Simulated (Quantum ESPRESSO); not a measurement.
# Ag3Au4 in Quantum ESPRESSO: notebook, part 2 of 3

Quantum ESPRESSO 7.5. The steps go on from the part before.

## Step 4: Work function, PBE

File pw.in:

```
&CONTROL
  calculation = 'scf'
  prefix = 'pwscf'
  outdir = './tmp'
  pseudo_dir = './pseudo'
  tprnfor = .true.
  disk_io = 'low'
/
&SYSTEM
  ibrav = 0
  celldm(1) = 8
  nat = 7
  ntyp = 2
  ecutwfc = 82
  nbnd = 84
  occupations = 'smearing'
  smearing = 'mp'
  degauss = 0.01469973
/
&ELECTRONS
  conv_thr = 7d-09
  electron_maxstep = 150
  mixing_beta = 0.3
  mixing_mode = 'local-TF'
/
ATOMIC_SPECIES
Au   196.9666 Au.upf
Ag   107.8682 Ag.upf
CELL_PARAMETERS alat
  0.6886104678464  -0.0000000000000   0.0000000000000
 -0.3443052339259   0.5963541584684   0.0000000000000
  0.0000000000000   0.0000000000000   6.8955924956326
ATOMIC_POSITIONS crystal
Au     0.3333333333    0.6666666667    0.2569203796
Ag     0.6666666667    0.3333333333    0.3379469198
Au     0.0000000000    0.0000000000    0.4189734599
Ag     0.3333333334    0.6666666667    0.5000000000
Au     0.6666666667    0.3333333333    0.5810265401
Ag     0.0000000000    0.0000000000    0.6620530802
Au     0.3333333334    0.6666666667    0.7430796204
K_POINTS automatic
5 5 1 0 0 0
```

File pp_density.in:

```
&INPUTPP
  prefix = 'pwscf'
  outdir = './tmp'
  filplot = 'density.dat'
  plot_num = 0
/
&PLOT
  nfile = 1
  filepp(1) = 'density.dat'
  iflag = 3
  output_format = 6
  fileout = 'density.cube'
/
```

File pp_potential.in:

```
&INPUTPP
  prefix = 'pwscf'
  outdir = './tmp'
  filplot = 'potential.dat'
  plot_num = 11
/
&PLOT
  nfile = 1
  filepp(1) = 'potential.dat'
  iflag = 3
  output_format = 6
  fileout = 'potential.cube'
/
```

File pp_elf.in:

```
&INPUTPP
  prefix = 'pwscf'
  outdir = './tmp'
  filplot = 'elf.dat'
  plot_num = 8
/
&PLOT
  nfile = 1
  filepp(1) = 'elf.dat'
  iflag = 3
  output_format = 6
  fileout = 'elf.cube'
/
```

Potentials or basis: PseudoDojo 0.4.1 SR PBE standard.

The run is started by

```
$ OMP_NUM_THREADS=1 mpirun -n 2 pw.x -in pw.in > pw.out
$ OMP_NUM_THREADS=1 mpirun -n 1 pp.x -in pp_density.in > pp_density.out
$ OMP_NUM_THREADS=1 mpirun -n 1 pp.x -in pp_potential.in > pp_potential.out
$ OMP_NUM_THREADS=1 mpirun -n 1 pp.x -in pp_elf.in > pp_elf.out
```

pw.out:

```text
This program is part of the open-source Quantum ESPRESSO suite
     for quantum simulation of materials; please cite
         "P. Giannozzi et al., J. Phys.:Condens. Matter 21 395502 (2009);
         "P. Giannozzi et al., J. Phys.:Condens. Matter 29 465901 (2017);
         "P. Giannozzi et al., J. Chem. Phys. 152 154105 (2020);
     in publications or presentations arising from this work. More details at

     Message from routine setup:
     using ibrav=0 with symmetry is DISCOURAGED, use correct ibrav instead

     Subspace diagonalization in iterative solution of the eigenvalue problem:
     a serial algorithm will be used

     --------------------
     sticks:   dense  smooth     PW     G-vecs:    dense   smooth      PW
     Min         339     339     99                72607    72607   11399
     Max         346     346    100                72612    72612   11422
     Sum         685     685    199               145219   145219   22821

     Using Slab Decomposition

     bravais-lattice index     =            0
     lattice parameter (alat)  =       8.0000  a.u.
     unit-cell volume          =    1449.8378 (a.u.)^3
     number of atoms/cell      =            7
     number of atomic types    =            2
     number of electrons       =       133.00
     number of Kohn-Sham states=           84
     kinetic-energy cutoff     =      82.0000  Ry
     charge density cutoff     =     328.0000  Ry
     scf convergence threshold =      7.0E-09
     mixing beta               =       0.3000
     number of iterations used =            8  local-TF  mixing
     Exchange-correlation= PBE
                           (   1   4   3   4   0   0   0)

     celldm(1)=   8.000000  celldm(2)=   0.000000  celldm(3)=   0.000000
     celldm(4)=   0.000000  celldm(5)=   0.000000  celldm(6)=   0.000000

     crystal axes: (cart. coord. in units of alat)
               a(1) = (   0.688610  -0.000000   0.000000 )
               a(2) = (  -0.344305   0.596354   0.000000 )
               a(3) = (   0.000000   0.000000   6.895592 )

     reciprocal axes: (cart. coord. in units 2 pi/alat)
               b(1) = (  1.452200  0.838428 -0.000000 )
               b(2) = (  0.000000  1.676856 -0.000000 )
               b(3) = ( -0.000000 -0.000000  0.145020 )

     PseudoPot. # 1 for Au read from file:
     Au.upf
     Pseudo is Norm-conserving + core correction, Zval = 19.0
     Generated using ONCVPSP code by D. R. Hamann
     Using radial grid of 1356 points,  7 beta functions with:
                l(1) =   0
                l(2) =   0
                l(3) =   1
                l(4) =   1
                l(5) =   2
                l(6) =   2
                l(7) =   3

     PseudoPot. # 2 for Ag read from file:
     Ag.upf
     Pseudo is Norm-conserving + core correction, Zval = 19.0
     Generated using ONCVPSP code by D. R. Hamann
     Using radial grid of 1538 points,  6 beta functions with:
                l(1) =   0
                l(2) =   0
                l(3) =   1
                l(4) =   1
                l(5) =   2
                l(6) =   2

     atomic species   valence    mass     pseudopotential
     Au               19.00   196.96660     Au( 1.00)
     Ag               19.00   107.86820     Ag( 1.00)

     12 Sym. Ops., with inversion, found ( 6 have fractional translation)

   Cartesian axes

     site n.     atom                  positions (alat units)
         1        Au     tau(   1) = (  -0.0000000   0.3975694   1.7716182  )
         2        Ag     tau(   2) = (   0.3443052   0.1987847   2.3303442  )
         3        Au     tau(   3) = (   0.0000000   0.0000000   2.8890702  )
         4        Ag     tau(   4) = (   0.0000000   0.3975694   3.4477962  )
         5        Au     tau(   5) = (   0.3443052   0.1987847   4.0065222  )
         6        Ag     tau(   6) = (   0.0000000   0.0000000   4.5652483  )
         7        Au     tau(   7) = (   0.0000000   0.3975694   5.1239743  )

     number of k points=     5  Methfessel-Paxton smearing, width (Ry)=  0.0147
                       cart. coord. in units 2pi/alat
        k(    1) = (   0.0000000   0.0000000   0.0000000), wk =   0.0800000
        k(    2) = (   0.0000000   0.3353712   0.0000000), wk =   0.4800000
        k(    3) = (   0.0000000   0.6707424   0.0000000), wk =   0.4800000
        k(    4) = (   0.2904400   0.5030568   0.0000000), wk =   0.4800000
        k(    5) = (   0.2904400   0.8384280   0.0000000), wk =   0.4800000

     Dense  grid:   145219 G-vectors     FFT dimensions: (  36,  36, 320)

     Initial potential from superposition of free atoms

     starting charge     132.9982, renormalised to     133.0000

     negative rho (up, down):  2.061E-05 0.000E+00
     Starting wfcs are   70 randomized atomic wfcs +   14 random wfcs

     Self-consistent Calculation

     iteration #  1     ecut=    82.00 Ry     beta= 0.30
     Davidson diagonalization with overlap
     ethr =  1.00E-02,  avg # of iterations =  6.8

     Threshold (ethr) on eigenvalues was too large:
     Diagonalizing with lowered threshold

     Davidson diagonalization with overlap
     ethr =  3.41E-04,  avg # of iterations =  1.4

     negative rho (up, down):  6.018E-04 0.000E+00
[... 115 lines left out ...]
     iteration # 15     ecut=    82.00 Ry     beta= 0.30
     Davidson diagonalization with overlap
     ethr =  1.04E-11,  avg # of iterations =  2.0

     End of self-consistent calculation

          k = 0.0000 0.0000 0.0000 ( 18021 PWs)   bands (ev):

   -97.2252 -97.2252 -96.4195 -96.4195 -83.7285 -83.4814 -83.4814 -48.6152
   -48.6127 -48.4854 -48.4854 -48.4853 -48.4853 -47.7857 -47.7857 -47.6919
   -47.6919 -47.6919 -47.6919 -47.1835 -47.1624 -47.1624 -46.9427 -46.9427
   -46.9129 -46.9129 -46.9129 -46.9129  -0.3255   0.1544   1.1057   1.2087
     1.7603   2.1124   2.1662   3.5328   3.5328   3.5841   3.6830   3.7640
     3.7640   3.7973   3.7973   3.8203   3.8203   3.9564   3.9653   3.9653
     4.3070   4.5550   4.5550   4.5929   4.5929   4.7358   4.7358   5.0261
     5.0980   5.0980   5.1173   5.1173   5.5492   5.5492   5.7911   5.7911
     6.2601   6.3702   6.3702   6.3761   6.3761   8.1126   8.5824  12.5793
    13.3199  13.3782  14.6745  15.0112  16.7130  17.1797  19.1040  19.8774
    22.0424  22.5168  22.9073  23.3450

          k = 0.0000 0.3354 0.0000 ( 18128 PWs)   bands (ev):

   -97.2229 -97.2229 -96.4171 -96.4171 -83.7251 -83.4779 -83.4779 -48.6083
   -48.6068 -48.5368 -48.5366 -48.4984 -48.4983 -47.7794 -47.7794 -47.7433
   -47.7433 -47.7050 -47.7050 -47.2010 -47.1794 -47.1722 -46.9514 -46.9514
   -46.9388 -46.9388 -46.9227 -46.9227   0.7458   1.1697   2.0571   2.1643
     2.3713   2.6925   2.8272   3.0241   3.2141   3.3599   3.4150   3.5844
     3.5977   3.8748   3.8933   4.0098   4.0319   4.1065   4.1925   4.2295
     4.3268   4.3520   4.3881   4.4388   4.4964   4.6741   4.8247   4.9078
     5.0618   5.0726   5.2941   5.4534   5.5732   5.6154   5.6932   5.7973
     5.8081   6.2923   6.3039   6.9513   8.1666   9.7173  10.7878  13.1660
    14.1642  14.3126  15.5973  15.7943  17.6185  17.9490  19.4135  19.8449
    20.0861  20.6125  20.8149  21.4752

          k = 0.0000 0.6707 0.0000 ( 18210 PWs)   bands (ev):

   -97.2192 -97.2192 -96.4134 -96.4134 -83.7194 -83.4722 -83.4722 -48.6195
   -48.6188 -48.5976 -48.5967 -48.5195 -48.5194 -47.8256 -47.8256 -47.7692
   -47.7692 -47.7260 -47.7260 -47.2629 -47.1881 -47.1730 -47.0132 -47.0132
   -46.9386 -46.9386 -46.9327 -46.9327   1.6862   1.9492   2.0478   2.1400
     2.3676   2.4943   2.5272   2.7729   2.8170   3.0292   3.4769   3.6213
     3.7289   3.8560   3.9492   4.0898   4.3286   4.3373   4.4066   4.9692
     5.0058   5.0702   5.2044   5.2856   5.3806   5.4201   5.6740   5.8502
     6.0067   6.1085   6.1393   6.2391   6.2726   6.4855   6.8658   6.9837
     6.9840   7.3229   7.6970   9.1389  10.5507  11.9464  12.3690  12.9009
    13.6804  14.1222  14.9324  15.4240  16.0466  16.8363  16.9767  17.3093
    17.8576  18.1998  18.6793  19.2733

          k = 0.2904 0.5031 0.0000 ( 18142 PWs)   bands (ev):

   -97.2199 -97.2199 -96.4141 -96.4141 -83.7205 -83.4733 -83.4733 -48.5993
   -48.5990 -48.5906 -48.5900 -48.5287 -48.5286 -47.7969 -47.7969 -47.7711
   -47.7711 -47.7353 -47.7353 -47.2413 -47.1950 -47.1742 -46.9916 -46.9916
   -46.9455 -46.9455 -46.9338 -46.9338   2.1865   2.1884   2.5343   2.7049
     2.7671   2.8776   2.9308   2.9859   3.2191   3.2447   3.3232   3.3463
     3.6331   3.7268   3.7951   3.8430   3.9244   3.9315   4.3746   4.4013
     4.4784   4.5545   4.6409   4.6726   4.8825   4.9337   5.0380   5.3725
     5.4597   5.4745   5.5536   5.9754   5.9847   6.0238   6.1760   6.6176
     6.8750   7.3761   7.6371   8.7668  10.0863  11.5617  13.4468  14.7530
    15.6982  15.9423  15.9430  16.2364  16.7410  16.7598  17.2751  17.4838
    17.5109  18.0648  18.6253  18.7664

          k = 0.2904 0.8384 0.0000 ( 18224 PWs)   bands (ev):

   -97.2180 -97.2180 -96.4122 -96.4122 -83.7177 -83.4705 -83.4705 -48.6164
   -48.6158 -48.5942 -48.5937 -48.5547 -48.5545 -47.8226 -47.8226 -47.7661
   -47.7661 -47.7612 -47.7612 -47.2607 -47.2145 -47.1709 -47.0110 -47.0110
   -46.9649 -46.9649 -46.9307 -46.9307   2.1709   2.3081   2.5251   2.5396
     2.6323   2.7915   2.9088   3.0041   3.1740   3.2275   3.3841   3.4513
     3.5104   3.6782   3.9713   4.1343   4.2354   4.2593   4.3402   4.5731
     4.5970   4.7511   5.1083   5.1887   5.3375   5.4156   5.5279   5.5641
     5.6389   5.8190   5.9958   6.0821   6.0840   6.2075   6.2104   9.8164
    10.0427  10.1639  10.6500  11.2070  11.4468  11.6285  11.8321  12.5691
    13.0753  13.9019  14.4937  15.1417  15.3440  16.1011  16.2796  16.5053
    17.3201  17.8801  18.1384  18.5539

     the Fermi energy is     8.1586 ev

!    total energy              =   -2115.71949918 Ry
     estimated scf accuracy    <          4.3E-09 Ry
     smearing contrib. (-TS)   =      -0.00105383 Ry
     internal energy E=F+TS    =   -2115.71844535 Ry

     The total energy is F=E-TS. E is the sum of the following terms:
     one-electron contribution =  -15564.66538616 Ry
     hartree contribution      =    7807.20251880 Ry
     xc contribution           =    -347.34926436 Ry
     ewald contribution        =    5989.09368637 Ry

     convergence has been achieved in  15 iterations

     Forces acting on atoms (cartesian axes, Ry/au):

     atom    1 type  1   force =     0.00000000    0.00000000    0.00465274
     atom    2 type  2   force =     0.00000000    0.00000000   -0.01013988
     atom    3 type  1   force =    -0.00000000    0.00000000    0.00165808
     atom    4 type  2   force =     0.00000000   -0.00000000    0.00000000
     atom    5 type  1   force =     0.00000000   -0.00000000   -0.00165808
     atom    6 type  2   force =    -0.00000000   -0.00000000    0.01013988
     atom    7 type  1   force =     0.00000000   -0.00000000   -0.00465274

     Total force =     0.015951     Total SCF correction =     0.000220

=------------------------------------------------------------------------------=
   JOB DONE.
=------------------------------------------------------------------------------=
```

Wall time 2.5 min (2 MPI ranks of Arm Neoverse V2, shared host); peak memory 0.48 GiB.

What came out:

```yaml
Free_energy: -28785.8302 eV
Largest_force: 0.261 eV/Å
Band_gap_on_the_k_mesh: none (metal or under the smearing width)
Work_function_of_the_upper_face: 5.30 eV
Work_function_of_the_lower_face: 5.30 eV
```

Forces on the atoms (eV/Å):
```
Au   0.000  0.000  0.120
Ag   0.000  0.000 -0.261
Au   0.000  0.000  0.043
Ag   0.000  0.000  0.000
Au   0.000  0.000 -0.043
Ag   0.000  0.000  0.261
Au   0.000  0.000 -0.120
```

Levels at points of the mesh, in eV from the Fermi level:
```csv
k point,band 64,band 65,band 66,band 67,band 68,band 69,band 70,band 71
"(0.00, 0.00, 0.00)",-2.37,-1.90,-1.79,-1.79,-1.78,-1.78,-0.05,0.42
```

Caveat: the k mesh is coarse (spacing up to 0.50 Å⁻¹), so the values aren't converged. Spin-orbit coupling is left out, which matters for the levels of Au.

(Continued in part 3 of 3.)
